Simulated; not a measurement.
Crystal: HfSiSe.

```
Hf Se Si
1.0
     3.63000    0.00000    0.00000
     0.00000    3.63000    0.00000
     0.00000    0.00000    8.32000
Hf Se Si
2 2 2
Direct
  0.50000 0.00000 0.74100
  0.00000 0.50000 0.25900
  0.50000 0.00000 0.38500
  0.00000 0.50000 0.61500
  0.50000 0.50000 0.00000
  0.00000 0.00000 0.00000
```

* Program: an electronic-structure code
* Task: relaxation of cell and atoms
* Functional: RPBE
* Potentials or basis: built-in PAW
* Cutoff: 420 eV (not typed: the program's choice for these potentials)
* k mesh: 7 × 7 × 4
* Occupations: fermi-dirac, width 0.05 eV
* Spin: no spin polarisation

At the start: volume 18.27 Å³/atom.

**Question.** How do energy, volume and symmetry change on relaxing?

**Answer.** It ends after 21 steps and the volume is 24.95 Å³/atom (+36.5 %); space group P4/nmm (No. 129, to 0.05 Å).

Step by step:
| step | energy change (eV) | largest force (eV/Å) | volume (Å³) |
| --- | --- | --- | --- |
| 1 | 0.0000 | 0.3764 | 109.63 |
| 2 | -0.0532 | 0.0664 | 113.20 |
| 3 | -0.0568 | 0.2055 | 113.15 |
| 4 | -0.0627 | 0.1522 | 113.21 |
| 5 | -0.0895 | 0.2524 | 114.19 |
| 6 | -0.0986 | 0.3334 | 116.10 |
| 7 | -0.1788 | 0.0312 | 122.52 |
| 8 | -0.1886 | 0.1982 | 126.93 |
| 9 | -0.1917 | 0.0723 | 127.08 |
| 10 | -0.1920 | 0.0045 | 127.03 |
| 11 | -0.2261 | 0.0017 | 127.03 |
| 12 | -0.2540 | 0.0136 | 132.14 |
| 13 | -0.2712 | 0.0112 | 137.09 |
| 14 | -0.2770 | 0.0533 | 141.86 |
| 15 | -0.2772 | 0.0062 | 143.03 |
| 16 | -0.2841 | 0.0066 | 143.03 |
| 17 | -0.2855 | 0.0015 | 145.32 |
| 18 | -0.2860 | 0.0187 | 148.26 |
| 19 | -0.2859 | 0.0044 | 149.25 |
| 20 | -0.2859 | 0.0058 | 149.69 |
| 21 | -0.2869 | 0.0056 | 149.69 |

Final structure:
```cif
data_structure
_symmetry_space_group_name_H-M 'P 1'
_symmetry_Int_Tables_number 1
_cell_length_a 3.5435
_cell_length_b 3.5435
_cell_length_c 11.9211
_cell_angle_alpha 90.000
_cell_angle_beta 90.000
_cell_angle_gamma 90.000
_cell_volume 149.69
loop_
_atom_site_label
_atom_site_type_symbol
_atom_site_fract_x
_atom_site_fract_y
_atom_site_fract_z
_atom_site_occupancy
Hf1 Hf 0.50000 0.00000 0.81947 1
Hf2 Hf 0.00000 0.50000 0.18053 1
Se1 Se 0.50000 0.00000 0.28275 1
Se2 Se 0.00000 0.50000 0.71725 1
Si1 Si 0.50000 0.50000 0.00000 1
Si2 Si 0.00000 0.00000 0.00000 1
```

Caveat: the volume moved by over 15 %; the plane-wave basis is chosen anew once the cell has moved, so the energies of steps on either side of that aren't comparable; this functional lacks dispersion, which binds the layers, so the pressure and a relaxed spacing across them are unreliable, and here the layers came unbound; the PAW data sets come from PBE, with cores solved anew for the run's functional, which leaves a small shift of forces and pressure.

The RPBE cell relaxation behind this (6 atoms in its input) took 2.4 min on 2 threads of Intel Xeon 6975P-C (Granite Rapids), with a peak memory of 0.63 GiB. Launch command: `dft run input.yaml --threads 2 --pin off --max-ram 5632MiB --backend cpu --events-out ev --progress --plain --runs-dir out`. The host was shared, so the time is rough. The program was a development build.
